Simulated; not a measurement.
Debugging a check of PAW against all-electron LAPW of ThPb3, space group Pm-3m (unnamed code through its Python package).

The cells in order, each with its output:

In [1]:
```python
import dft
import numpy as np
```

In [2]:
```python
XC = "lda"
WIDTH_EV = 0.1
```

In [3]:
```python
def count_gap(report):
    # lowest empty less highest filled band, counting bands; zero where they overlap
    return max(report.get("gap_by_band_count_ev") or 0.0, 0.0)
```

In [4]:
```python
vectors = np.array([
    [4.855, 0.0, 0.0],
    [0.0, 4.855, 0.0],
    [0.0, 0.0, 4.855],
])
crystal = (
    dft.Lattice.of(vectors)
    .atom("Th", (0.0, 0.0, 0.0))
    .atom("Pb", (0.0, 0.5, 0.5))
    .atom("Pb", (0.5, 0.0, 0.5))
    .atom("Pb", (0.5, 0.5, 0.0))
)
```

In [5]:
```python
[site.symbol for site in crystal.resolved().sites]
```
Out [5]:
```text
['Th', 'Pb', 'Pb', 'Pb']
```

In [6]:
```python
job = (
    crystal.calculation()
    .functional(XC)
    .kpoints(5, center="gamma")
    .occupations(dft.OccupationsMethod.FERMI_DIRAC, width=WIDTH_EV)
    .scf(nelm=100)
    .stress()
    .forces()
    .band_table()
)
variants = {
    "PAW": job.pseudopotentials("paw"),
    "LAPW": job.pseudopotentials("all_electron", lapw=True),
}
rows = []
for label, variant in variants.items():
    r = variant.run(threads=1, pin="off").report
    levels = np.array(r["eigenvalues_ev"][0]) - r["fermi_energy_ev"]
    print(label, "levels at the first k-point near E_F:", np.round(levels[np.abs(levels) < 5], 3))
    rows.append((label, r["n_electrons"], np.trace(r["stress_gpa"]) / 3, count_gap(r)))
print("     treatment  electrons in bands           P GPa  gap by band count eV")
for row in rows:
    print(f"{str(row[0]):>14s}  {row[1]:18.1f}  {row[2]:14.3f}  {row[3]:20.3f}")
```
```text
Traceback (most recent call last):
  File "<cell 6>", line 6, in <module>
    .scf(nelm=100)
     ~~~^^^^^^^^^^
TypeError: ScfStep.scf() got an unexpected keyword argument 'nelm'
```

What is wrong, and how is it mended?

The fault: the step has no keyword nelm; its name for that setting is max_iterations, and without it the default holds. Mended:

```diff
--- before
+++ after
@@
     .occupations(dft.OccupationsMethod.FERMI_DIRAC, width=WIDTH_EV)
-    .scf(nelm=100)
     .stress()
```

Run as a notebook:

(earlier cells as before)

```python
job = (
    crystal.calculation()
    .functional(XC)
    .kpoints(5, center="gamma")
    .occupations(dft.OccupationsMethod.FERMI_DIRAC, width=WIDTH_EV)
    .stress()
    .forces()
    .band_table()
)
variants = {
    "PAW": job.pseudopotentials("paw"),
    "LAPW": job.pseudopotentials("all_electron", lapw=True),
}
rows = []
for label, variant in variants.items():
    r = variant.run(threads=1, pin="off").report
    levels = np.array(r["eigenvalues_ev"][0]) - r["fermi_energy_ev"]
    print(label, "levels at the first k-point near E_F:", np.round(levels[np.abs(levels) < 5], 3))
    rows.append((label, r["n_electrons"], np.trace(r["stress_gpa"]) / 3, count_gap(r)))
print("     treatment  electrons in bands           P GPa  gap by band count eV")
for row in rows:
    print(f"{str(row[0]):>14s}  {row[1]:18.1f}  {row[2]:14.3f}  {row[3]:20.3f}")
```

    DeckWarning: basis.ecutwfc = 420 eV, auto-derived from the records' recommended cutoffs: set by Th (normal level)
    PAW levels at the first k-point near E_F: [-2.585 -2.585 -2.585  0.176  0.176  0.176  1.254  1.254  1.377  1.377
      1.377]
    LAPW levels at the first k-point near E_F: [-2.586 -2.586 -2.586  0.176  0.176  0.176  1.254  1.254  1.375  1.375
      1.375  1.537  1.918  1.981  1.981  1.981  3.796  3.796  3.796]
         treatment  electrons in bands           P GPa  gap by band count eV
               PAW                54.0          -2.615                 0.000
              LAPW               138.0          -2.594                 0.000

Reading the output:
- The computed bands are complete only to about 1.4 eV above the Fermi level.
- For a metal this k-point mesh is coarse: on a finer one energies can move by several to tens of meV an atom and pressures by half a GPa or more, differences at one mesh by less.
- A gap by band count of zero or less means overlapping bands, a metal.
- The starting cell is as deposited in a crystallographic database; the results hold for this polymorph, which needn't be the stable one.
- Gaps and levels are Kohn-Sham values on a finite set of k-points, without spin-orbit coupling.
- Warnings are shown shortened and without file and line.
- Pressure is positive in compression; the treatments may keep other shells as core, so totals and counts of electrons can differ.
- Run time: 33 s on 1 thread of Arm Neoverse V1 (shared host), peak memory 0.6 GiB.
